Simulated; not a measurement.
ZrO2: the effect of functional

The system is ZrO2.

```
CELL_PARAMETERS angstrom
5.26000 0.00000 0.00000
0.00000 5.06800 0.00000
0.00000 0.00000 5.07700
ATOMIC_POSITIONS crystal
Zr 0.53000 0.73300 0.25000
Zr 0.47000 0.26700 0.75000
Zr 0.03000 0.26700 0.25000
Zr 0.97000 0.73300 0.75000
O 0.72900 0.46300 0.50000
O 0.27100 0.53700 0.00000
O 0.22900 0.53700 0.50000
O 0.77100 0.46300 0.00000
O 0.86100 0.93200 0.39400
O 0.13900 0.06800 0.89400
O 0.36100 0.06800 0.39400
O 0.63900 0.93200 0.89400
```

Measurements of this composition are mostly on another form, of space group No. 14.

Alike in all runs:

- Program: an electronic-structure code
- Task: band structure
- Potentials or basis: built-in PAW
- k mesh: 4 × 4 × 4
- Occupations: fermi-dirac, width 0.05 eV
- Spin: no spin polarisation

```tsv
functional	cutoff	gap on the mesh (eV)	pressure (GPa)	largest force (eV/Å)
revPBE	420 eV (not typed: the program's choice for these potentials)	?	?	?
BLYP	420 eV (not typed: the program's choice for these potentials)	3.92	12.9	0.26
r2SCAN	500 eV (not typed: the program's choice for these potentials)	4.40	2.5	0.23
```

Q: What does the run with functional revPBE give?

A: gap on the mesh 3.91 eV; pressure 9.5 GPa; largest force 0.25 eV/Å.

Caveats: the PAW data sets come from PBE, with cores solved anew for the run's functional, which leaves a small shift of forces and pressure.

Runs at the PBE level aren't shown here.

Wall-clock times with 12 atoms in the input: BLYP band structure, 28 s; revPBE band structure, 43 s; r2SCAN band structure, 47 s. They ran on 4 threads of Arm Neoverse V2. Launch command: `dft run input.yaml --threads 4 --pin off --max-ram 11264MiB --backend cpu --events-out ev --progress --plain --runs-dir out`. The times give a sense of scale, and aren't a controlled comparison. The hosts were shared, so the times are rough. The program was a development build.
